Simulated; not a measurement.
# SbAs: under pressure

An exercise on one series of results from a longer session: the logs are not shown, and one member is left open.

Computed with an electronic-structure code (DFT PBEsol, scalar-relativistic, plane waves, PAW, unless a step's input says otherwise).

1 further run of the same task is left out (set aside as unsound or not needed).

### Starting point

The structure is cubic, space group Fm-3m (No. 225). Conventional cell: a = 5.763 Å, b = 5.763 Å, c = 5.763 Å, α = 90.00°, β = 90.00°, γ = 90.00°. Sb (site symmetry m-3m) is surrounded by 6 As at 2.88 Å. As (site symmetry m-3m) is surrounded by 6 Sb at 2.88 Å.

As a file:

```cif
data_structure
_symmetry_space_group_name_H-M 'Fm-3m'
_symmetry_Int_Tables_number 225
_cell_length_a 5.7633
_cell_length_b 5.7633
_cell_length_c 5.7633
_cell_angle_alpha 90.000
_cell_angle_beta 90.000
_cell_angle_gamma 90.000
_cell_volume 191.43
loop_
_atom_site_label
_atom_site_type_symbol
_atom_site_symmetry_multiplicity
_atom_site_Wyckoff_symbol
_atom_site_fract_x
_atom_site_fract_y
_atom_site_fract_z
_atom_site_occupancy
Sb1 Sb 4 b 0.00000 0.50000 0.00000 1
As1 As 4 a 0.00000 0.00000 0.00000 1
```

It is the result of an earlier relaxation at this level (volume 23.93 Å³/atom; gap on the mesh: none (metal)).

The first run:

The input, input.yaml:

```yaml
crystal:
  lattice:
    - [2.0442988108, 1.1802764687, 3.3380353756]
    - [-2.0442988108, 1.1802764687, 3.3380353756]
    - [0.0, -2.3605529374, 3.3380353756]
  atoms:
    - { symbol: Sb, position: [0.5, 0.5, 0.5] }
    - { symbol: As, position: [0.0, 0.0, 0.0] }
basis:
  ecutwfc: 420
kpoints:
  mp_grid: { grid: [12, 12, 12] }
hamiltonian:
  xc: pbesol
scf:
  occupations: { method: gaussian, width: 0.1 }
output:
  forces: true
  stress: true
  eigenvalues: true
relax:
  adjacent_minimum: "off"
  f_tol: 0.008
  max_steps: 50
  cell: { stress_tol: 0.08, p_target: -1.0 }
```

The run is started by

```sh
> dft run input.yaml --threads 1 --pin off --max-ram 2560MiB --backend cpu --events-out ev --progress --plain --runs-dir out
```

Steps of the session up to this table: Relaxing at -1 GPa; Target pressure 1 GPa; 4 GPa; Target pressure 12 GPa; 25 GPa; Target pressure 50 GPa; Target pressure 90 GPa.

One table of the session follows, with a row left open; its other results are not shown here.

Lengths are those of the vectors of the cell that was run:

| P (GPa) | V (Å³/atom) | a (Å) | b (Å) | c (Å) | ΔH (eV/atom) |
| --- | --- | --- | --- | --- | --- |
| -1 | 24.26 | 4.094 | 4.094 | 4.094 | -0.150 |
| 0 | 23.93 | 4.075 | 4.075 | 4.075 | 0.000 |
| 1 | 23.62 | 4.057 | 4.057 | 4.057 | 0.148 |
| 4 | 22.79 | 4.010 | 4.010 | 4.010 | 0.583 |
| 12 | 21.19 | 3.913 | 3.913 | 3.913 | 1.678 |
| 25 | ? | ? | ? | ? | ? |
| 50 | 17.26 | 3.655 | 3.655 | 3.655 | 6.163 |
| 90 | 15.30 | 3.511 | 3.511 | 3.511 | 10.207 |

Estimate the missing values for P (GPa) = 25.

Worked estimate for «V (Å³/atom)». A straight line through the neighbours (12, 21.19) and (50, 17.26) gives 21.19 + (17.26 − 21.19) × (25 − 12) / (50 − 12) = 19.85; a parabola fitted to 4 rows on both sides gives 19.70.

As computed: V (Å³/atom): 19.39; a (Å): 3.800; b (Å): 3.800; c (Å): 3.800; ΔH (eV/atom): 3.317. In «V (Å³/atom)» the line misses by +0.46 and the parabola by +0.31.

ΔH is E + PV over the energy at zero pressure; a, b and c are the vectors of the computed cell. 

Caveats from the session: Warnings in the runs' records: near symmetry operations not taken, structure snapped to symmetry.

Run times: 8 timed runs behind this (inputs of 2 atoms) needed 21 to 61 s of wall time each (median 38 s), on one thread of Arm Neoverse V1. Of these: PBEsol cell relaxation, 61 s. The hosts were shared, and the program was a development build.
